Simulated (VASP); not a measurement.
# CaS: forms and broadenings of the independent-particle spectrum

CaS, Fm-3m (no. 225), 2 atoms in the cell. PBE, independent-particle dielectric function; PAW potentials Ca_sv, S (PBE set).

## Input

INCAR.step1:
```
PREC     = Accurate       # precision mode
ENCUT    = 310            # plane-wave cutoff, eV
ISMEAR   = 0              # smearing method
SIGMA    = 0.02           # smearing width, eV
EDIFF    = 1E-8           # SCF threshold, eV
LASPH    = T              # aspherical terms in the spheres
KPAR     = 4            
LWAVE    = F              # write WAVECAR
LCHARG   = F              # write CHGCAR
LEPSILON = T              # dielectric tensor by DFPT
```

INCAR.step2, as INCAR.step1 but for:
```
- LWAVE = F
- LEPSILON = T
+ LWAVE = T
+ NBANDS = 40
```

INCAR.step3, as INCAR.step2 but for:
```
- EDIFF = 1E-8
- LWAVE = T
+ EDIFF = 1E-7
+ LWAVE = F
+ LOPTICS = T
+ NEDOS = 2000
+ CSHIFT = 0.1
+ ALGO = None
+ NELM = 1
+ ISTART = 1
```

INCAR.step4, as INCAR.step3 but for:
```
+ LNABLA = T
```

INCAR.step5, as INCAR.step4 but for:
```
- LNABLA = T
+ LPEAD = T
+ IPEAD = 3
```

INCAR.step6, as INCAR.step5 but for:
```
- IPEAD = 3
+ IPEAD = 2
```

INCAR.step7 changes the same tag again: IPEAD = 4.

INCAR.step8, as INCAR.step7 but for:
```
- CSHIFT = 0.1
- LPEAD = T
- IPEAD = 4
+ CSHIFT = 0.3
```

INCAR.step9, as INCAR.step8 but for:
```
- CSHIFT = 0.3
+ CSHIFT = 0.05
```

INCAR.step10 changes the same tag again: CSHIFT = 0.03.

INCAR.step11, as INCAR.step10 but for:
```
- ISMEAR = 0
- CSHIFT = 0.03
+ ISMEAR = -5
+ CSHIFT = 0.1
```

INCAR.step12, as INCAR.step11 but for:
```
- ISMEAR = -5
- SIGMA = 0.02
+ ISMEAR = 0
+ SIGMA = 0.2
```

INCAR.step13, as INCAR.step12 but for:
```
- SIGMA = 0.2
+ SIGMA = 0.02
+ OMEGAMAX = 12
```

INCAR.step14, as INCAR.step13 but for:
```
- OMEGAMAX = 12
+ OMEGAMAX = 60
```

KPOINTS:
```
k-points
0
Gamma
  12 12 12
```

POSCAR:
```
CaS
1.0
    0.0000000000      2.8430000000      2.8430000000
    2.8430000000      0.0000000000      2.8430000000
    2.8430000000      2.8430000000      0.0000000000
Ca S
1 1
Direct
    0.0000000000      0.0000000000      0.0000000000
    0.5000000000      0.5000000000      0.5000000000
```

Commands (each step's output is kept before the next begins):
```
cat potpaw_PBE.64/Ca_sv/POTCAR potpaw_PBE.64/S/POTCAR > POTCAR
cp INCAR.step1 INCAR
mpirun -np 4 vasp_std > vasp.out
rm WAVECAR CHG
cp INCAR.step2 INCAR
mpirun -np 4 vasp_std > vasp.out
cp INCAR.step3 INCAR
mpirun -np 4 vasp_std > vasp.out
cp INCAR.step4 INCAR
mpirun -np 4 vasp_std > vasp.out
cp INCAR.step5 INCAR
mpirun -np 4 vasp_std > vasp.out
cp INCAR.step6 INCAR
mpirun -np 4 vasp_std > vasp.out
cp INCAR.step7 INCAR
mpirun -np 4 vasp_std > vasp.out
cp INCAR.step8 INCAR
mpirun -np 4 vasp_std > vasp.out
cp INCAR.step9 INCAR
mpirun -np 4 vasp_std > vasp.out
cp INCAR.step10 INCAR
mpirun -np 4 vasp_std > vasp.out
cp INCAR.step11 INCAR
mpirun -np 4 vasp_std > vasp.out
cp INCAR.step12 INCAR
mpirun -np 4 vasp_std > vasp.out
cp INCAR.step13 INCAR
mpirun -np 4 vasp_std > vasp.out
cp INCAR.step14 INCAR
mpirun -np 4 vasp_std > vasp.out
```

## Result

- Direct gap on the mesh (eV): 3.16
- Gap on the mesh (eV): 2.35
- Bands: 40

One ground state, settings moved in the last step alone:

| Settings | ε at zero frequency | Mean energy of the absorption, weighted by Im ε (eV) | Time (s) |
|---|---|---|---|
| longitudinal form, CSHIFT 0.1 | 5.47 | 6.83 | 4 |
| transversal form (LNABLA) | 6.09 | 6.89 | 4 |
| finite differences (LPEAD), order 3 | 5.48 | 6.83 | 8 |
| finite differences (LPEAD), order 2 | 5.47 | 6.84 | 7 |
| finite differences (LPEAD), order 4 | 5.48 | 6.83 | 10 |
| CSHIFT 0.3 | 5.46 | 6.82 | 4 |
| tetrahedron method | 5.44 | 6.87 | 4 |
| SIGMA 0.2 | 5.48 | 6.83 | 4 |
| OMEGAMAX 12, which cuts the spectrum short | 5.04 | 6.79 | 4 |
| OMEGAMAX 60 | 5.47 | 6.83 | 4 |

The mean energy covers the spectrum up to 12 eV.

On the same mesh, density-functional perturbation theory with local fields gives ε = 5.02.

VASP 6.6.1 took 221 s on 4 cores (Intel Xeon Platinum 8259CL @ 2.50GHz (Skylake/Cascade Lake)), a shared host.
